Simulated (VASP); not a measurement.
# A shortcut in VASP and its error: response to an epitaxial strain

The shortcut: only the atoms relax, so c stays. The error is the difference from a run with the tightest settings of the same material, so other plain settings of the shortcut have their share in it. Wanted: D ln c / d ln a, c relaxed at each in-plane lattice within 0.03 d ln c / d ln a; biaxial modulus within 3 %.

| Material | Functional | D ln c / d ln a, c relaxed at each in-plane lattice: error (d ln c / d ln a) | Biaxial modulus: error | Worst error over its tolerance |
|---|---|---|---|---|
| BeS (F-43m) | PBE | 0.774 | 28 % | 26 |
| BaO (Fm-3m) | PBE | 0.694 | 21 % | 23 |
| BN (P6_3mc) | AM05 | 0.115 | 0.91 % | 3.8 |
| HfO₂ (Fm-3m) | PBE | 0.342 | 5.5 % | 11 |
| TiO₂ (P4_2/mnm) | PBE | 0.627 | 28 % | 21 |
| MgO (P6_3/mmc) | PBE | 0.626 | 19 % | 21 |

6 of the 6 shortcut inputs miss the tolerance; the largest miss is BeS (F-43m), at 26 times it.

Wall-clock times: AM05 relaxation (4 atoms), 21 min; PBE relaxation (5 runs, 4 to 12 atoms), 25 min to 3.5 h each. They ran on 4 MPI ranks of various AMD EPYC and Intel Xeon processors. The times give a sense of scale, and aren't a controlled comparison. The hosts were shared, so the times are rough.
